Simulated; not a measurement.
# Cr: equation of state with r2SCAN

Cr:

```
CELL_PARAMETERS angstrom
2.71400 0.00000 0.00000
-1.35700 2.35039 0.00000
0.00000 0.00000 4.41000
ATOMIC_POSITIONS crystal
Cr 0.66667 0.33333 0.75000
Cr 0.33333 0.66667 0.25000
```

This isn't the form of Cr at room conditions, which is bcc.

```yaml
Program: an electronic-structure code
Task: equation of state
Functional: r2SCAN
Potentials_or_basis: all-electron LAPW, scalar-relativistic
Basis_error_allowed: 0.001 eV/atom
k_mesh: 11 × 11 × 6
Occupations: fermi-dirac, width 0.05 eV
Spin: collinear spin, ferromagnetic start
Starting_moments: "[3.0, 3.0] μB"
```

```yaml
Equilibrium_volume: "13.41 Å³/atom (rough: see the caveat)"
Bulk_modulus_at_fixed_shape_and_positions: 3492 GPa (rough)
```

Energy against volume, from the lowest point:
```
volume (Å³/atom)  energy (meV/atom)
          13.222              20.45
          13.503               8.51
          13.784               0.00
          14.066             272.03
          14.347             300.46
          14.628             331.65
          14.910             364.92
```

All runs of the series together: 13 min on 2 threads of AMD EPYC 7R43 64-Core Processor (Zen 3), on a shared host.

Caveat: the fit is doubtful: noisy points or a state that changes with volume; the magnetic or orbital state may not be the lowest; the cell was scaled at fixed shape and fractional positions, which overstates the stiffness of a crystal with free parameters, most of all of layers and chains; the starting moments weren't kept.
